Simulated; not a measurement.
The system is MnPt.

```
Pt Mn
1.0
     2.83000    0.00000    0.00000
     0.00000    2.83000    0.00000
     0.00000    0.00000    3.66000
Pt Mn
1 1
Direct
  0.50000 0.50000 0.50000
  0.00000 0.00000 0.00000
```

Base run:

| Property | Result |
| --- | --- |
| Program | unnamed code |
| Functional | PBEsol |
| Potentials or basis | built-in PAW |
| Cutoff | 420 eV (not typed: the program's choice for these potentials) |
| k mesh | 8 × 8 × 6 |
| Occupations | fermi-dirac, width 0.05 eV |
| Spin | collinear spin, ferromagnetic start |
| Starting moments | [0.0, 6.0] μB |
| Fixed moment | 6 μB |

Its results: pressure 19.3 GPa; site moments Pt +1.04; Mn +4.38 μB.

Problem. The run is repeated on the same cell with these changes: fixed moment from 6 μB to 5 μB; moments at the start from [0.0, 6.0] to [0.0, 5.0]. What comes out?

Solution. Pressure 5.1 GPa; site moments Pt +0.58; Mn +4.12 μB.

Caveats: the total moment is fixed, so each spin has its own Fermi level; the PAW data sets come from PBE, with cores solved anew for the run's functional, which leaves a small shift of forces and pressure; the thresholds are loose for stress.

Timing: of two timed runs behind this (PBEsol single point; inputs of 2 atoms), the shorter took 3.8 s of wall time and the longer 4.4 s, on 2 threads of Arm Neoverse V1. The hosts were shared with other jobs. The program was a development build.
